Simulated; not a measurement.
**LiHPd: how the k-point mesh moves the results**

Method: DFT PBE, scalar-relativistic, plane waves, PAW.

```
Li H Pd
1.0
     2.79846    0.00126   -0.02408
     0.00126    2.75975   -0.01033
    -0.03383   -0.01451    3.90875
Li H Pd
1 1 1
Direct
  0.48497 0.51534 0.52128
  0.51904 0.48143 0.98462
  0.02658 0.02578 0.04940
```

```
plane-wave cutoff : 420 eV
occupation rule   : Gaussian smearing, 0.1 eV
spin treatment    : unpolarised
```

The atoms are held and the k-point mesh is swept. Energies are extrapolated to zero smearing and count from the reference run, 10×10×8. The cell was strained and its atoms displaced at random, so that forces don't vanish. The meshes are Γ-centred. Pressure is positive in compression.

Q: Tried: 1×1×1, 2×2×2, 4×4×4, 6×6×4, 8×8×6, 10×10×8. From which k-point mesh on does the energy per atom stay within 100, 10 and 1 meV of the reference?

A: 4×4×4 for 100 meV, 6×6×4 for 10 meV, 8×8×6 for 1 meV. The reference itself isn't shown to be converged. At 6×6×4, where the energy is within 10 meV, force components still miss by up to 0.013 eV/Å, where the largest force is 0.644 eV/Å.

| mesh | ΔE (meV/atom) | P (GPa) | largest change of a force component (eV/Å) | irreducible points |
| --- | --- | --- | --- | --- |
| 1×1×1 | -909 | 14.35 | 0.960 | 1 |
| 2×2×2 | 236 | 9.78 | 0.431 | 8 |
| 4×4×4 | 28.4 | 3.38 | 0.081 | 36 |
| 6×6×4 | -9.16 | 2.17 | 0.013 | 76 |
| 8×8×6 | -0.27 | 2.77 | 0.008 | 196 |
| 10×10×8 | 0.00 | 2.71 | 0.000 | 404 |

Run times: 6 timed runs behind this (PBE single point; inputs of 3 atoms) took 0.51 to 7.8 s of wall time each (median 1.3 s), on 2 threads (processor not recorded). The program was a development build.
